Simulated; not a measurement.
## GaSe: competing structures

Theory: DFT r2SCAN, scalar-relativistic, plane waves, PAW. All cells share a 500 eV cutoff and Γ-centred k meshes spaced at most 0.3 Å⁻¹ (0.19 for metals, 2π included).

All energies are static (0 K, no zero-point motion). The comparison covers the computed candidates alone. For metals, differences of a few meV/atom aren't resolved. Weakly bound directions are ill-defined at this level, which has no dispersion term (GaSe P6_3/mmc). No run is spin-polarised.

```tsv
#	started from	space group	atoms	V (Å³/atom)	ΔE (meV/atom)	gap on mesh (eV)
1	database cell	P6_3/mmc (No. 194)	8	25.7	0	1.59
2	wurtzite type, changed	P6_3/mmc (No. 194)	4	24.7	362	0.00
```

The lowest structure: Space group P6_3/mmc (No. 194), hexagonal, a = 3.772 Å, c = 16.673 Å. Ga has 1 Ga at 2.44 Å and 3 Se at 2.46 Å; Se is coordinated by 3 Ga at 2.46 Å. Its energy against the elements is -0.692 eV/atom. The zero of energy is the lowest elemental structures computed at the same level; no fitted shifts are applied.

```
Ga Se
1.0
     3.77211    0.00000    0.00000
    -1.88605    3.26674    0.00000
     0.00000    0.00000   16.67283
Ga Se
4 4
Direct
  0.33333 0.66667 0.17686
  0.66667 0.33333 0.67686
  0.33333 0.66667 0.32314
  0.66667 0.33333 0.82314
  0.33333 0.66667 0.60769
  0.66667 0.33333 0.10769
  0.33333 0.66667 0.89231
  0.66667 0.33333 0.39231
```

The second: Space group P6_3/mmc (No. 194), hexagonal, a = 4.604 Å, c = 5.379 Å. Around Ga lie 5 Se at 2.66–2.69 Å; Se has 5 Ga at 2.66–2.69 Å.

Cost: 6 of the runs behind this (inputs of 3 to 8 atoms) took 20 s to 7.7 min of wall time each (median 49 s), on 1 to 2 threads (processor not recorded). The program was a development build.
